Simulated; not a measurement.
# MnPd (P4/mmm): a series of runs

One crystal, MnPd, is run at these levels: RPBE+D4, revPBE+D3(BJ), revPBE+D4; tasks: relaxation of cell and atoms.

All numbers are computed with an electronic-structure code; they aren't measurements. Logs are shortened: lines on timing, memory, paths and dates and some standing lists are left out, and cuts for length are marked.

### 1 The structure

The structure is tetragonal, space group P4/mmm (No. 123). Conventional cell: a = 2.877 Å, b = 2.877 Å, c = 3.585 Å, α = 90.00°, β = 90.00°, γ = 90.00°. Around Pd (site symmetry 4/mmm) lie 8 Mn at 2.71 Å and 4 Pd at 2.88 Å. Mn (site symmetry 4/mmm) is surrounded by 8 Pd at 2.71 Å and 4 Mn at 2.88 Å.

### 2 Relaxation of cell and atoms, RPBE+D4, collinear spin, ferromagnetic start

Input file input.yaml:

```yaml
crystal:
  lattice:
    - [2.877, 0.0, 0.0]
    - [0.0, 2.877, 0.0]
    - [0.0, 0.0, 3.585]
  atoms:
    - { symbol: Pd, position: [0.5, 0.5, 0.5] }
    - { symbol: Mn, position: [0.0, 0.0, 0.0], spin: 4.0 }
hamiltonian:
  xc: rpbe
  pseudopotentials: { kind: paw }
  dispersion: d4
magnetization:
  spin_polarized: true
kpoints:
  mp_grid: { grid: [9, 9, 8] }
scf:
  occupations: { method: fermi_dirac, width: 0.05 }
output:
  forces: true
  stress: true
relax:
  f_tol: 0.01
  max_steps: 40
  cell: { stress_tol: 0.05 }
```

Potentials or basis: built-in PAW.

Run with:

```
dft run input.yaml --threads 2 --pin off --max-ram 5632MiB --backend cpu --events-out ev --progress --plain --runs-dir out
```

Log:

```text
Warning: RAYON_NUM_THREADS=2 ignored (pool sized by the plan → 2); use --threads N
Engine: dft, x86_64-unknown-linux-gnu
Pseudopotentials: kind: paw
Pseudopotential: Pd, paw, valence charge 18, recommended cutoff 420 eV (normal), Pd.paw
Pseudopotential: Mn, paw, valence charge 15, recommended cutoff 420 eV (normal), Mn.paw
Functional definition: RPBE
  parameter kappa = 0.804
  parameter beta = 0.06672455060314922
  exchange = rpbe_x(kappa = kappa, mu = beta*pi^2/3)
  correlation = pbe_c(beta = beta)
Crystal: 2 atoms, lattice volume = 29.674 Å³
Basis set: ecut = 420 eV, 575 PW (Γ), exchange–correlation on 40×40×48 points (8 copies of the dense FFT grid, shifted against one another)
Bands: 23, of which v1, the nominal top of the filled ones, is band 17 counted from 1 (16 counted from 0)
Symmetry: 16 space group operations
Space group: P4/mmm (ITA 123), of the structure as read, at distance tolerance 3.1e-5 Å
Magnetic group: BNS 123.339 (UNI 999), of the structure as read, at distance tolerance 3.1e-5 Å
k-points: 75 of 648
Non-local potential: Pd, projectors of the file, l = 0: 2, l = 1: 2, l = 2: 2, l = 3: 1
Non-local potential: Mn, projectors of the file, l = 0: 3, l = 1: 2, l = 2: 3, l = 3: 1
PAW form: soft (Blöchl's): semilocal exchange-correlation on the pseudo side does not see the compensation charge
PAW frozen core: Pd, regenerated for the run's functional, and the local potential with it (the file was generated under x = pbe(κ = 0.804, μ = 0.2195149727645171), c = pbe(β = 0.06672455060314922))
PAW frozen core: Mn, regenerated for the run's functional, and the local potential with it (the file was generated under x = pbe(κ = 0.804, μ = 0.2195149727645171), c = pbe(β = 0.06672455060314922))
PAW one-centre angular grid: Pd, 590 points (default); XC on 64 Gauss nodes
PAW one-centre angular grid: Mn, 590 points (default); XC on 64 Gauss nodes
Initial density: superposition of atomic densities (chi_scale 0.1, normalization cell)
Starting moments: Σ|m| = 4 μB on 1 of 2 sites
Initial wavefunctions: pseudopotential atomic-orbital guess
Functional: x = rpbe, c = pbe(β = 0.06672455060314922)
SCF iter   1: F=—  HF=-10887.626770 eV  |F-HF|=—  |Δ(HF+E_count)|=         —  Δρ=1.23e-1 (↑9.43e-2 ↓1.23e-1)  dr2=2.02e1  dr2_m=8.78e-2  M=3.954 μB ∫|m|=4.014 μB  β_m=0.30  ethr=3.10e-3  ⟨swp⟩=5.0  Hψ=13089  notcnv=0
Mixer restart at iter 1: flushing history
preconditioner: auto → none  [metal: Δε(μ)=0.011 eV  Ē_g=8.351 eV  σ=0.050 eV  W_gap=0.05  n_scr=6 (ndim 8)  ℏωp=28.1 eV  f_vac=0.000  D(μ)=2.49/eV (n_scr^D=28)  sad-step TF]
SCF iter   2: F=—  HF=-10886.168980 eV  |F-HF|=—  |Δ(HF+E_count)|=    1.46e0  Δρ=5.17e-2 (↑2.60e-2 ↓5.17e-2)  dr2=2.46e0  dr2_m=9.24e-2  M=4.228 μB ∫|m|=4.281 μB  β_m=0.37  ethr=3.10e-3  ⟨swp⟩=2.9  Hψ=7767  notcnv=0  defer=134
SCF iter   3: F=—  HF=-10885.926053 eV  |F-HF|=—  |Δ(HF+E_count)|=   2.43e-1  Δρ=2.08e-2 (↑2.08e-2 ↓1.54e-2)  dr2=1.08e-1  dr2_m=5.07e-2  M=4.325 μB ∫|m|=4.392 μB  β_m=0.51  ethr=3.10e-3  ⟨swp⟩=2.2  Hψ=5859  notcnv=0  defer=159
SCF iter   4: F=—  HF=-10885.959835 eV  |F-HF|=—  |Δ(HF+E_count)|=         —  Δρ=1.27e-2 (↑5.36e-3 ↓1.27e-2)  dr2=3.55e-2  dr2_m=1.39e-2  M=4.385 μB ∫|m|=4.468 μB  β_m=0.51  ethr=3.28e-4  ⟨swp⟩=2.5  Hψ=7071  notcnv=0  defer=169
Mixer restart at iter 4: flushing history
SCF iter   5: F=—  HF=-10885.968250 eV  |F-HF|=—  |Δ(HF+E_count)|=   8.42e-3  Δρ=1.23e-2 (↑1.23e-2 ↓3.45e-3)  dr2=2.56e-2  dr2_m=1.48e-2  M=4.396 μB ∫|m|=4.491 μB  β_m=0.48  ethr=1.08e-4  ⟨swp⟩=2.5  Hψ=7168  notcnv=0  defer=172
SCF iter   6: F=—  HF=-10885.962231 eV  |F-HF|=—  |Δ(HF+E_count)|=   6.02e-3  Δρ=5.19e-3 (↑2.97e-3 ↓5.19e-3)  dr2=8.92e-3  dr2_m=2.90e-3  M=4.394 μB ∫|m|=4.488 μB  β_m=0.54  ethr=7.77e-5  ⟨swp⟩=2.3  Hψ=6131  notcnv=0  defer=172
SCF iter   7: F=—  HF=-10885.967931 eV  |F-HF|=—  |Δ(HF+E_count)|=   5.70e-3  Δρ=2.99e-3 (↑1.62e-3 ↓2.99e-3)  dr2=6.16e-3  dr2_m=2.90e-4  M=4.392 μB ∫|m|=4.493 μB  β_m=0.43  ethr=2.70e-5  ⟨swp⟩=2.0  Hψ=6607  notcnv=0  defer=172
[... 72 lines left out ...]
SCF 6 converged in 9 iterations: F = -10885.995195 eV  dr2 = 6.87e-12
relax step   6: F+E_penalty+E_count = -10885.99519473 eV  Δ(F+E_penalty+E_count) = +5.756e-5 eV  max|allowed force component| = 3.274e-29 eV/Å  Δτ_max = 0.0000 Å  P = -0.010 GPa  Ω = 29.819 Å³  stress off target by 1.05e-2 GPa  SCF on the basis re-selected at this cell (its energy is not comparable with the rows above)  (9 SCF iters)
basis re-selected at this cell: Δ(F+E_penalty+E_count) = +5.756e-5 eV, ΔP = -0.000 GPa vs the last step (what re-selecting the basis moved, of the pressure what is left beyond the Pulay correction that the steps carried, after the strain that the cell walked since its last selection, with what the two solves' SCF thresholds leave and, on support functions, any second-order correction that the steps lacked; it is no measure of the basis error at this ecutwfc). This SCF's stress stands 1.05e-2 GPa from its target on what of the cell is left free (relax.cell.stress_tol is 5.00e-2 GPa) and its largest allowed force component is 3.27e-29 eV/Å (relax.f_tol is 1.00e-2 eV/Å): within both
SCF converged after 9 iterations
Magnetization: 4.4605 μB (18.7303 up, 14.2697 down)
Absolute magnetization: 4.5437 μB (∫|ρ↑−ρ↓|, with the PAW one-centre terms)
Spin contamination: 0.0857 ħ² per cell (⟨S²⟩ above its minimum at these occupations)
Per-site moments (μB) at R_I (Å): [(0.37194315593500377, 1.111607731496894), (3.960463978646829, 1.111607731496894)]
Free energy (F): -10885.995195 eV
Harris-Foulkes:  -10885.995195 eV  (|F-HF|=5.46e-12)
Internal energy: -10885.989384 eV  (E = F + TS)
E sigma→0 (E₀):  -10885.992289 eV
Entropy (-TS):   -0.005811 eV (-2.905 meV/atom)
Fermi energy:    17.618725 eV
--- Per-component energies (eV) ---
  E_band       = -391.147856
  E_kinetic    = 814.409140
  E_local      = -3705.213219  (includes V_loc(G=0)·N_el)
  E_nonlocal   = 463.568260
  E_hartree    = 1512.552802
  E_xc         = -281.632491
  E_vxc        = -355.486823  (∫ρ·V_xc dr)
  E_paw        = -5066.905217  (= ΣΔE_a)
  E_vpaw       = -633.530903  (= ΣTr[D̂ρ^β])
  E_aug_tail   = 0.000236  (compensation charges beyond the density's cutoff)
  E_ewald      = -4621.169693
  E_disp       = -1.440675  (pairwise vdW)
  E_core_change = -0.158529  (= ΣΔE_core)
  E_smearing   = -0.005811  (= −TS)
  E_closure    = 0.000000  (closes the sum)
  Σ components = -10885.995195   (vs F -10885.995195, Δ=0.00e0)
--- Forces (eV/Å), atoms counted from 1 ---
  atom   1  Pd    -0.00000000     0.00000000     0.00000000
  atom   2  Mn     0.00000000     0.00000000    -0.00000000
  max |Σ_I F_I| component: 6.07e-29 eV/Å
--- Stress (GPa, compression-positive) ---
       -0.010487      -0.000000      -0.000000
       -0.000000      -0.010487      -0.000000
       -0.000000      -0.000000      -0.009317
  P = ⅓ Tr σ = -0.0101 GPa (-0.101 kbar)
--- Relaxed structure (5 steps of the walk, 5 accepted, 1 SCFs on fresh bases) ---
  F+E_penalty+E_count = -10885.99519473 eV   max|allowed force component| = 3.274e-29 eV/Å   (the final SCF, on the basis selected at the relaxed cell)
  cell:  # Å, volume = 29.8191 Å³
    - [2.976342455719993, -3.5794863882449927e-34, 0.0]
    - [-3.5794863882449927e-34, 2.976342455719993, 0.0]
    - [0.0, 0.0, 3.3661108253257956]
  atoms:
    - { symbol: Pd, position: [0.49999999999999994, 0.49999999999999994, 0.5] }
    - { symbol: Mn, position: [0.0, 6.798827249802872e-36, 0.0] }
```

Run time: 6.9 s. Hardware: 2 threads of AMD EPYC 9R45 (Zen 5), shared host; peak memory 0.45 GiB.

Results:

```
Free energy                            : -10885.9952 eV
Relaxed volume                         : 14.91 Å³/atom
Relaxed cell                           : a = 2.976 Å, b = 2.976 Å, c = 3.366 Å, α = 90.00°, β = 90.00°, γ = 90.00°
Space group after relaxing (to 0.05 Å) : P4/mmm (No. 123)
Energy gained by relaxing              : 14.4 meV/atom
Ionic steps                            : 6
Pressure after relaxing                : 0.0 GPa
Net moment                             : 4.46 μB per cell
Absolute moment                        : 4.54 μB per cell
Site moments                           : Pd +0.37; Mn +3.96 μB
```

The path:
| step | energy change (eV) | largest force (eV/Å) | volume (Å³) |
| --- | --- | --- | --- |
| 1 | 0.0000 | 0.0000 | 29.67 |
| 2 | -0.0222 | 0.0000 | 29.84 |
| 3 | -0.0287 | 0.0000 | 29.74 |
| 4 | -0.0287 | 0.0000 | 29.87 |
| 5 | -0.0288 | 0.0000 | 29.82 |
| 6 | -0.0288 | 0.0000 | 29.82 |

Final structure:
```
Pd Mn
1.0
     2.97634    0.00000    0.00000
     0.00000    2.97634    0.00000
     0.00000    0.00000    3.36611
Pd Mn
1 1
Direct
  0.50000 0.50000 0.50000
  0.00000 0.00000 0.00000
```

Caveat: the plane-wave basis is chosen anew once the cell has moved, so the energies of steps on either side of that aren't comparable; the PAW data sets come from PBE, with cores solved anew for the run's functional, which leaves a small shift of forces and pressure.

### 3 Relaxation of cell and atoms, revPBE+D3(BJ), collinear spin, ferromagnetic start

input.yaml: that of step 2 with these lines changed.

```diff
@@ -9,5 +9,5 @@
 hamiltonian:
-  xc: rpbe
+  xc: revpbe
   pseudopotentials: { kind: paw }
-  dispersion: d4
+  dispersion: d3bj
 magnetization:
```

Potentials or basis: built-in PAW.

Run with:

```
dft run input.yaml --threads 2 --pin off --max-ram 5632MiB --backend cpu --events-out ev --progress --plain --runs-dir out
```

Wall time 5.7 s (2 threads of AMD EPYC 9R45 (Zen 5), shared host); peak memory 0.45 GiB.

It converged, with:

```yaml
Free_energy: -10882.6498 eV
Relaxed_volume: 14.54 Å³/atom
Relaxed_cell: a = 2.949 Å, b = 2.949 Å, c = 3.344 Å, α = 90.00°, β = 90.00°, γ = 90.00°
Space_group_after_relaxing_to_0.05_Å: P4/mmm (No. 123)
Energy_gained_by_relaxing: 16.8 meV/atom
Ionic_steps: 5
Pressure_after_relaxing: 0.0 GPa
Net_moment: 4.45 μB per cell
Absolute_moment: 4.52 μB per cell
Site_moments: Pd +0.39; Mn +3.92 μB
```

The path:
| step | energy change (eV) | largest force (eV/Å) | volume (Å³) |
| --- | --- | --- | --- |
| 1 | 0.0000 | 0.0000 | 29.67 |
| 2 | -0.0267 | 0.0000 | 28.84 |
| 3 | -0.0341 | 0.0000 | 29.07 |
| 4 | -0.0342 | 0.0000 | 29.08 |
| 5 | -0.0337 | 0.0000 | 29.08 |

Final structure:
```
CELL_PARAMETERS angstrom
2.94903 0.00000 0.00000
0.00000 2.94903 0.00000
0.00000 0.00000 3.34380
ATOMIC_POSITIONS crystal
Pd 0.50000 0.50000 0.50000
Mn 0.00000 0.00000 0.00000
```

Caveat: the plane-wave basis is chosen anew once the cell has moved, so the energies of steps on either side of that aren't comparable; the PAW data sets come from PBE, with cores solved anew for the run's functional, which leaves a small shift of forces and pressure.

### 4 Relaxation of cell and atoms, revPBE+D4, collinear spin, ferromagnetic start

input.yaml: that of step 3 with these lines changed.

```diff
@@ -11,3 +11,3 @@
   pseudopotentials: { kind: paw }
-  dispersion: d3bj
+  dispersion: d4
 magnetization:
```

Run with:

```
dft run input.yaml --threads 2 --pin off --max-ram 5632MiB --backend cpu --events-out ev --progress --plain --runs-dir out
```

Run time: 7.6 s. Hardware: 2 threads of AMD EPYC 9R45 (Zen 5), shared host; peak memory 0.45 GiB.

It converged, with:

```
Free energy                            : -10882.1959 eV
Relaxed volume                         : 14.86 Å³/atom
Relaxed cell                           : a = 2.972 Å, b = 2.972 Å, c = 3.366 Å, α = 90.00°, β = 90.00°, γ = 90.00°
Space group after relaxing (to 0.05 Å) : P4/mmm (No. 123)
Energy gained by relaxing              : 13.7 meV/atom
Ionic steps                            : 7
Pressure after relaxing                : 0.0 GPa
Net moment                             : 4.46 μB per cell
Absolute moment                        : 4.54 μB per cell
Site moments                           : Pd +0.38; Mn +3.95 μB
```

Step by step:
```csv
step,energy change (eV),largest force (eV/Å),volume (Å³)
1,0.0000,0.0000,29.67
2,-0.0210,0.0000,29.72
3,-0.0274,0.0000,29.73
4,-0.0275,0.0000,29.71
5,-0.0275,0.0000,29.74
6,-0.0275,0.0000,29.72
7,-0.0274,0.0000,29.72
```

Final structure:
```
CELL_PARAMETERS angstrom
2.97159 0.00000 0.00000
0.00000 2.97159 0.00000
0.00000 0.00000 3.36607
ATOMIC_POSITIONS crystal
Pd 0.50000 0.50000 0.50000
Mn 0.00000 0.00000 0.00000
```

Caveat: the plane-wave basis is chosen anew once the cell has moved, so the energies of steps on either side of that aren't comparable; the PAW data sets come from PBE, with cores solved anew for the run's functional, which leaves a small shift of forces and pressure.

### 5 Overview

| level | pressure (GPa) | moment (μB) | relaxed volume (Å³/atom) |
| --- | --- | --- | --- |
| RPBE+D4 | 0.0 | 4.46 | 14.91 |
| revPBE+D3(BJ) | 0.0 | 4.45 | 14.54 |
| revPBE+D4 | 0.0 | 4.46 | 14.86 |

Alike in all rows: task relaxation of cell and atoms; potentials or basis built-in PAW; spin collinear, ferromagnetic start; cell relaxed; k mesh 9 × 9 × 8; cutoff (eV) 420; smearing fermi-dirac 0.05 eV.

Caveats: the plane-wave basis is chosen anew once the cell has moved, so the energies of steps on either side of that aren't comparable; the PAW data sets come from PBE, with cores solved anew for the run's functional, which leaves a small shift of forces and pressure.

Absolute energies hang on the potentials; compare differences alone.
